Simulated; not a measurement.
Debugging a series of slab calculations of NaH, space group Fm-3m (unnamed code through its Python package).

Input file `nah.cif`:
```cif
data_NaH
_cell_length_a 3.450681
_cell_length_b 3.450681
_cell_length_c 3.450681
_cell_angle_alpha 60.00000
_cell_angle_beta 60.00000
_cell_angle_gamma 60.00000
_symmetry_space_group_name_H-M 'P 1'
_symmetry_Int_Tables_number 1
loop_
_symmetry_equiv_pos_as_xyz
'x, y, z'
loop_
_atom_site_label
_atom_site_type_symbol
_atom_site_fract_x
_atom_site_fract_y
_atom_site_fract_z
Na1 Na    0.000000    0.000000    0.000000
H2 H    0.500000    0.500000    0.500000
```

`run_layers.py`
```python
"""Surface of NaH against the number of layers."""

import dft as az
from ase.build import surface
from ase.io import read
import numpy as np
import pandas as pd


def main() -> None:
    atoms = read("nah.cif")
    # the plane is named in the basis of this cell
    rows = []
    for value in [1, 2, 3, 4]:
        slab = surface(atoms, (1, 0, 1), value, vacuum=7.0)
        slab.pbc = True
        calc = (
            az.Crystal.from_ase(slab).calculation()
            .functional("PBE")
            .basis(21 * az.Ha)
            .occupations("gaussian", width=1.0)
            .scf(max_iterations=70)
            .kpoints(4, 4, 1)
            .electric_field(axis=3, dipole_correction=True)
        )
        r = calc.run().report
        face = r["work_function"]
        rows.append((value, len(slab), r["free_energy_ev"], face["dipole_moment_e_ang"], face.get("phi_plus_ev"), face.get("phi_minus_ev")))

    print(pd.DataFrame(rows, columns=["layers", "atoms", "F (eV)", "dipole (e A)", "phi upper (eV)", "phi lower (eV)"]).round(4).to_string(index=False))
    # the slope is the bulk energy, the intercept twice the surface energy
    slope, intercept = np.polyfit([row[1] for row in rows[1:]], [row[2] for row in rows[1:]], 1)
    area = np.linalg.norm(np.cross(slab.cell[0], slab.cell[1]))
    print(f"bulk {slope:.4f} eV/atom, mean surface energy {intercept / (2 * area) * 16.02177:.3f} J/m^2")


if __name__ == "__main__":
    main()
```

`python run_layers.py` gives:
```text
RunWarning: efield: at this solve's end the planar-averaged density reaches 1.16e-5 e/Å³ inside the ramp window [0.8970, 0.1030] (bound 1e-5 e/Å³); the window's nearer edge stands 5.06 Å from this solve's nearest atom along the axis. Its work functions, free energy, forces, stress, dipole, levels and responses can be [...]
 layers  atoms     F (eV)  dipole (e A)  phi upper (eV)  phi lower (eV)
      1      2 -1502.3502       -0.0000          2.6444          2.6443
      2      4 -3005.0514        0.0001          2.5710          2.5720
      3      6 -4507.7312        0.0000          2.5287          2.5292
      4      8 -6010.4126       -0.0000          2.5051          2.5049
bulk -751.3403 eV/atom, mean surface energy 0.209 J/m^2
```
(Warnings from the package without file and line, shortened, repeats left out.)

The script ran to its end, but the result can't be trusted. Why?

The fault: the smearing width is far too large. The change:

The script, `run_layers.py`:
```python
"""Surface of NaH against the number of layers."""

import dft as az
from ase.build import surface
from ase.io import read
import numpy as np
import pandas as pd


def main() -> None:
    atoms = read("nah.cif")
    # the plane is named in the basis of this cell
    rows = []
    for value in [1, 2, 3, 4]:
        slab = surface(atoms, (1, 0, 1), value, vacuum=7.0)
        slab.pbc = True
        calc = (
            az.Crystal.from_ase(slab).calculation()
            .functional("PBE")
            .basis(21 * az.Ha)
            .occupations(az.OccupationsMethod.COLD, width=0.15)
            .scf(max_iterations=70)
            .kpoints(4, 4, 1)
            .electric_field(axis=3, dipole_correction=True)
        )
        r = calc.run().report
        face = r["work_function"]
        rows.append((value, len(slab), r["free_energy_ev"], face["dipole_moment_e_ang"], face.get("phi_plus_ev"), face.get("phi_minus_ev")))

    print(pd.DataFrame(rows, columns=["layers", "atoms", "F (eV)", "dipole (e A)", "phi upper (eV)", "phi lower (eV)"]).round(4).to_string(index=False))
    # the slope is the bulk energy, the intercept twice the surface energy
    slope, intercept = np.polyfit([row[1] for row in rows[1:]], [row[2] for row in rows[1:]], 1)
    area = np.linalg.norm(np.cross(slab.cell[0], slab.cell[1]))
    print(f"bulk {slope:.4f} eV/atom, mean surface energy {intercept / (2 * area) * 16.02177:.3f} J/m^2")


if __name__ == "__main__":
    main()
```

With that change:

```console
$ python run_layers.py
 layers  atoms     F (eV)  dipole (e A)  phi upper (eV)  phi lower (eV)
      1      2 -1502.3473          -0.0          2.5116          2.5115
      2      4 -3005.0494          -0.0          2.5175          2.5175
      3      6 -4507.7289           0.0          2.4268          2.4268
      4      8 -6010.4101           0.0          2.4415          2.4415
bulk -751.3402 eV/atom, mean surface energy 0.210 J/m^2
```

Notes:
- Total energies depend on the potentials; only differences at equal settings carry meaning.
- In a slab with a gap the Fermi level, and so this work function, hangs on the smearing.
- The structure is a deposited one; some such entries were measured under pressure or heat, so a shift against it needn't be the functional's error alone.
- The slabs are thin, unrelaxed cuts of the structure as given, on a modest mesh, so the surface energy isn't converged; Miller indices refer to the cell as typed, and unlike faces give only a mean.
- Run time: 12 s on 1 thread of Arm Neoverse V1, with other jobs on the host, peak memory 0.58 GiB.
